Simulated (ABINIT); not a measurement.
Crystal: GeAs.

```
As Ge
1.0
    -1.86660    1.86660    3.02904
     1.86660   -1.86660    3.02904
     1.86660    1.86660   -3.02904
As Ge
1 1
Cartesian
  0.0000 0.0000 2.5198
  0.0000 0.0000 6.0463
```

Measurements of this composition are mostly on another form, of space group No. 12.

* Program: ABINIT 10.8.3 (patched build)
* Task: single point
* Functional: PBE
* Potentials or basis: JTH PAW PBE v2.0
* Cutoff: 544 eV
* k mesh: 10 × 10 × 10
* Occupations: fermi-dirac, width 0.05 eV
* Spin: no spin polarisation

On this cell: largest force 0.013 eV/Å; band gap on the k mesh none (metal or under the smearing width).

The same run follows on a disturbed copy (atoms moved at random, drawn with an rms of 0.05 Å):

```
As Ge
1.0
    -1.86660    1.86660    3.02904
     1.86660   -1.86660    3.02904
     1.86660    1.86660   -3.02904
As Ge
1 1
Direct
  0.43549 0.40775 0.00484
  0.01578 0.00211 0.02095
```

Q: What changes?

A: The energy (extrapolated to zero smearing) moves by +2.9 meV/atom; largest force 0.204 eV/Å; band gap on the k mesh none (metal or under the smearing width).

Forces on the atoms (eV/Å):
```
As   0.164  0.011 -0.121
Ge  -0.164 -0.011  0.121
```

Run times: of two timed runs behind this (PBE single point; inputs of 2 atoms), the shorter took 53 s of wall time and the longer 4.4 min, on one thread of Intel Xeon 6975P-C (Granite Rapids). Launch command: `abinit run.abi > log 2>&1`. The hosts were shared with other jobs.
